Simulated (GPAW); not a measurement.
**MoS2: relaxation of cell and atoms with PBEsol+D4**

Slab: MoS2, a slab with vacuum.

```
CELL_PARAMETERS angstrom
3.18454 0.00000 0.00000
-1.59227 2.75789 0.00000
0.00000 0.00000 21.67053
ATOMIC_POSITIONS crystal
Mo 0.33333 0.66667 0.85116
Mo 0.66667 0.33333 0.14884
S 0.66667 0.33333 0.77963
S 0.33333 0.66667 0.07725
S 0.66667 0.33333 0.92275
S 0.33333 0.66667 0.22037
```

| Property | Result |
| --- | --- |
| Program | GPAW 26.7.0 |
| Task | relaxation of cell and atoms |
| Functional | PBEsol |
| Dispersion | D4 |
| Potentials or basis | PAW data sets generated in the run's folder for this functional |
| Cutoff | 600 eV |
| Basis | pw |
| k mesh | 6 × 6 × 1 |
| Occupations | fermi-dirac, width 0.05 eV |
| Spin | no spin polarisation |
| Maxiter | 150 |
| Optimizer | BFGS |
| Fmax | 0.05 eV/Å |
| Max steps | 60 |

| Item | Value |
| --- | --- |
| Relaxed volume | 29.11 Å³/atom |
| Relaxed cell | a = 3.122 Å, b = 3.122 Å, c = 20.688 Å, α = 90.00°, β = 90.00°, γ = 120.00° |
| Space group after relaxing (to 0.05 Å) | P-3m1 (No. 164) |
| Energy gained by relaxing | 20.1 meV/atom |
| Ionic steps | 13 |
| Largest force after relaxing | 0.017 eV/Å |
| Band gap on the k mesh | 1.12 eV, indirect (least direct gap 1.80 eV) |
| Dispersion energy per atom | -0.215 eV |

Forces on the atoms (eV/Å):
```
Mo   0.000  0.000 -0.001
Mo   0.000  0.000  0.001
S    0.000  0.000 -0.016
S    0.000  0.000 -0.017
S    0.000  0.000  0.017
S    0.000  0.000  0.016
```

Step by step:
```tsv
step	energy change (eV)	largest force (eV/Å)	pressure (GPa)	volume (Å³)
1	0.0000	0.1805	-2.76	190.32
2	-0.0139	0.0918	-2.35	189.58
3	-0.0529	0.4076	-0.19	185.43
4	-0.0617	0.3922	0.03	184.48
5	-0.0822	0.1392	0.16	181.53
6	-0.0833	0.0718	-0.05	181.55
7	-0.0841	0.0543	-0.22	181.58
8	-0.0858	0.1162	-0.45	181.46
9	-0.0904	0.2173	-0.81	180.79
10	-0.0992	0.3290	-1.21	178.90
11	-0.1084	0.3501	-1.25	175.84
12	-0.1160	0.2143	-0.79	175.07
13	-0.1204	0.0173	0.01	174.66
```

Final structure:
```xyz
6
Lattice="3.1223 0.0000 0.0000 -1.5612 2.7039 0.0000 0.0000 0.0000 20.6879" Properties=species:S:1:pos:R:3 pbc="T T T"
Mo    0.0000    1.8026   17.7065
Mo    1.5611    0.9013    2.9814
S     1.5611    0.9013   16.1458
S     0.0000    1.8026    1.4200
S     1.5611    0.9013   19.2679
S     0.0000    1.8026    4.5421
```

Levels at points of the mesh, in eV from the valence-band top:
```
           k point  band 23  band 24  band 25  band 26  band 27  band 28  band 29  band 30
(0.00, 0.00, 0.00)    -1.96    -1.85    -0.89     0.00     2.34     2.34     2.37     2.37
(0.50, 0.00, 0.00)    -1.49    -1.34    -1.29    -1.21     1.86     1.90     2.28     2.47
(0.50, 0.50, 0.00)    -1.49    -1.34    -1.29    -1.21     1.86     1.90     2.28     2.47
```

Run time: 16 min on 1 thread of Arm Neoverse V1 (shared host), peak memory 0.46 GiB.

Caveat: the k mesh is coarse; the real-space grid changes only in steps as the cell moves. A hybrid or GW would open this gap; PBEsol tends to underestimate it.
